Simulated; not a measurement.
Set up this calculation, as the native input.

```yaml
Task: relaxation of cell and atoms
Functional: r2SCAN
Potentials_or_basis: built-in PAW
Cutoff: "500 eV (not typed: the program's choice for these potentials)"
k_mesh: 8 × 8 × 8
Occupations: fermi-dirac, width 0.05 eV
Spin: no spin polarisation
Target_pressure: 20 GPa
Target_pressure_GPa: 20
```

The system is TiAu.

```xyz
2
Lattice="3.2540 0.0000 0.0000 0.0000 3.2540 0.0000 0.0000 0.0000 3.2540" Properties=species:S:1:pos:R:3 pbc="T T T"
Au    0.0000    0.0000    0.0000
Ti    1.6270    1.6270    1.6270
```

Measurements of this composition are mostly on another form, of space group No. 51.

The input as run:

input.yaml

```yaml
crystal:
  lattice:
    - [3.254, 0.0, 0.0]
    - [0.0, 3.254, 0.0]
    - [0.0, 0.0, 3.254]
  atoms:
    - { symbol: Au, position: [0.0, 0.0, 0.0] }
    - { symbol: Ti, position: [0.5, 0.5, 0.5] }
hamiltonian:
  xc: r2scan
  pseudopotentials: { kind: paw }
kpoints:
  mp_grid: { grid: [8, 8, 8] }
scf:
  occupations: { method: fermi_dirac, width: 0.05 }
output:
  forces: true
  stress: true
  eigenvalues: true
relax:
  f_tol: 0.01
  max_steps: 40
  cell: { stress_tol: 0.05, p_target: 20.0 }
```

Potentials or basis: built-in PAW.

Run with:

```sh
$ dft run input.yaml --threads 2 --pin off --max-ram 5632MiB --backend cpu --events-out ev --progress --plain --runs-dir out
```

Results of the run:

```
Relaxed volume                                         : 15.38 Å³/atom
Relaxed cell                                           : a = 3.133 Å, b = 3.133 Å, c = 3.133 Å, α = 90.00°, β = 90.00°, γ = 90.00°
Space group after relaxing (to 0.05 Å)                 : Pm-3m (No. 221)
Energy change on relaxing (the enthalpy is what falls) : +92.4 meV/atom
Ionic steps                                            : 7
Pressure after relaxing                                : 20.0 GPa
Band gap on the k mesh                                 : none (metal or under the smearing width)
```

Caveat: the plane-wave basis is chosen anew once the cell has moved, so the energies of steps on either side of that aren't comparable; the PAW data sets come from PBE, with cores solved anew for the run's functional, which leaves a small shift of forces and pressure.

It took 12 s on 2 threads of Arm Neoverse V1, on a shared host, peak memory 0.4 GiB.
